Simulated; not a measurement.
Theory: DFT PBE, scalar-relativistic, plane waves, PAW. All cells share a 420 eV cutoff and Γ-centred k meshes spaced about 0.3 Å⁻¹ or finer (0.25 for metals, 2π included). No spin polarisation in the final relaxations.

All energies are static (0 K, no zero-point motion). All come from trial cells, and lower structures may exist.

Question: These unrelaxed guesses for Be₂B are each relaxed within their symmetry. Order them by the energy at which they end, lowest first.
1.

```xyz
3
Lattice="0.0000 2.2052 2.2052 2.2052 0.0000 2.2052 2.2052 2.2052 0.0000" Properties=species:S:1:pos:R:3 pbc="T T T"
Be    1.1026    1.1026    1.1026
Be    3.3078    3.3078    3.3078
B     0.0000    0.0000    0.0000
```

2.

```xyz
6
Lattice="3.1477 0.0000 0.0000 0.0000 5.1198 0.0000 0.0000 0.0000 3.2839" Properties=species:S:1:pos:R:3 pbc="T T T"
Be    2.6491    1.9011    1.0908
Be    0.4986    3.2187    1.0908
Be    1.0752    0.6588    1.0908
Be    2.0725    4.4610    1.0908
B     0.0000    0.0000    2.1914
B     1.5738    2.5599    2.1914
```

Answer: 1 (ends in Fm-3m, anti-fluorite type, 0 meV/atom), 2 (ends in P4/mmm, 235 meV/atom). Even the lowest end lies +0.04 eV/atom against the elements.

A magnetic state wasn't ruled out in cells without spin, among them Fm-3m, P4/mmm. With atoms moved at random, Fm-3m came back. Without a clear test, and held by symmetry: P4/mmm. The Fm-3m cell has the structure into which a cell as deposited in COD relaxes. Some candidate types were left out of the draw beforehand, so a known form may be missing.

Run times: 6 of the runs behind this (inputs of 3 to 6 atoms; 1 unconverged or failed) lasted 5.5 to 53 s of wall time each (median 11 s), on one thread of Arm Neoverse N1. Launch command: `dft run input.yaml --threads 1 --pin off --max-ram 2560MiB --backend cpu --events-out ev --progress --plain --runs-dir out`. The hosts were shared, and the program was a development build.
